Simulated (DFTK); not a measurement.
# LiBr under changes of volume

One of the cells (20.812 Å³/atom); the others are scaled copies at fixed shape and fractional positions:

```xyz
2
Lattice="0.0000 2.7506 2.7506 2.7506 0.0000 2.7506 2.7506 2.7506 0.0000" Properties=species:S:1:pos:R:3 pbc="T T T"
Br    2.7506    2.7506    2.7506
Li    0.0000    0.0000    0.0000
```

* Program: DFTK 0.8.2
* Functional: PBEsol
* Potentials or basis: dojo.nc.sr.pbesol.v0_4_1.standard.upf (PBEsol)
* Cutoff: 1007 eV
* k mesh: 8 × 8 × 8
* Occupations: fermi-dirac, width 0.05 eV
* Spin: no spin polarisation

| volume (Å³/atom) | energy over the lowest point (meV/atom) | pressure (GPa) | gap on the mesh (eV) |
| --- | --- | --- | --- |
| 19.563 | 0.08 | 0.3 | 5.04 |
| 19.979 | 0.00 | -0.3 | 4.94 |
| 20.395 | 1.41 | -0.8 | 4.85 |
| 20.812 | 4.17 | -1.3 | 4.77 |
| 21.228 | ? | ? | ? |
| 21.644 | 13.12 | -2.1 | 4.60 |
| 22.060 | 19.08 | -2.5 | 4.53 |

**Question.** What does the run at 21.228 Å³/atom give?

**Answer.** Energy over the lowest point 8.11 meV/atom; pressure -1.7 GPa; gap on the mesh 4.68 eV.

Worked out: A Birch-Murnaghan fit of order 3 (a polynomial in V^(-2/3)) to the other rows has its minimum at 19.79 Å³/atom with B0 = V·E''(V) = 29 GPa and B' = 4.4. It gives 8.11 meV/atom at 21.228 Å³/atom, against the run's 8.11, and -dE/dV = -1.7 GPa, against -1.7. A straight line through the other rows of the gap, of slope -4.24 eV per unit of ln V (its deformation potential), gives 4.69 eV, against the run's 4.68.

Energies are extrapolated to zero smearing.

Spin-orbit coupling on Br is left out.

Timing: 7 timed runs behind this (PBEsol single point; inputs of 2 atoms) took 26 to 42 s of wall time each (median 38 s), on one thread of Intel Xeon Platinum 8488C (Sapphire Rapids). Launch command: `julia --threads=1 run.jl`. The hosts were shared with other jobs.
